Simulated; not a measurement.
## NiS: single point with PBE

NiS:

```
Ni S
1.0
     3.42500    0.00000    0.00000
    -1.71250    2.96614    0.00000
     0.00000    0.00000    5.34000
Ni S
2 2
Direct
  0.00000 0.00000 0.50000
  0.00000 0.00000 0.00000
  0.66667 0.33333 0.75000
  0.33333 0.66667 0.25000
```

| Quantity | Value |
| --- | --- |
| Program | unnamed code |
| Task | single point |
| Functional | PBE |
| Potentials or basis | built-in PAW |
| Cutoff | 420 eV (not typed: the program's choice for these potentials) |
| k mesh | 9 × 9 × 5 |
| Occupations | fermi-dirac, width 0.05 eV |
| Spin | collinear spin, ferromagnetic start |
| Starting moments | [1.0, 1.0, 0.0, 0.0] μB |

The pressure is -1.7 GPa and the band gap on the k mesh is none (metal or under the smearing width). The net moment is 0.00 μB per cell. The absolute moment is 0.00 μB per cell.

Stress tensor (GPa, compression positive):
```
-0.41  0.00  0.00
 0.00 -0.41  0.00
 0.00  0.00 -4.16
```

Levels at points of the mesh, in eV from the Fermi level:
Spin up:
| k point | band 22 | band 23 | band 24 | band 25 | band 26 | band 27 |
| --- | --- | --- | --- | --- | --- | --- |
| (0.00, 0.00, 0.00) | -1.46 | -0.97 | -0.45 | 1.52 | 1.52 | 3.68 |
Spin down:
| k point | band 20 | band 21 | band 22 | band 23 | band 24 | band 25 | band 26 | band 27 | band 28 | band 29 |
| --- | --- | --- | --- | --- | --- | --- | --- | --- | --- | --- |
| (0.00, 0.00, 0.00) | -1.58 | -1.46 | -1.46 | -0.97 | -0.45 | 1.52 | 1.52 | 3.68 | 4.30 | 6.73 |

Wall time 6.4 s on 2 threads of Arm Neoverse V1, on a shared host, peak memory 0.4 GiB.

Caveat: the starting moments weren't kept. With open d or f shells a metallic result of PBE can be an artefact of self-interaction; +U or a hybrid may open a gap.
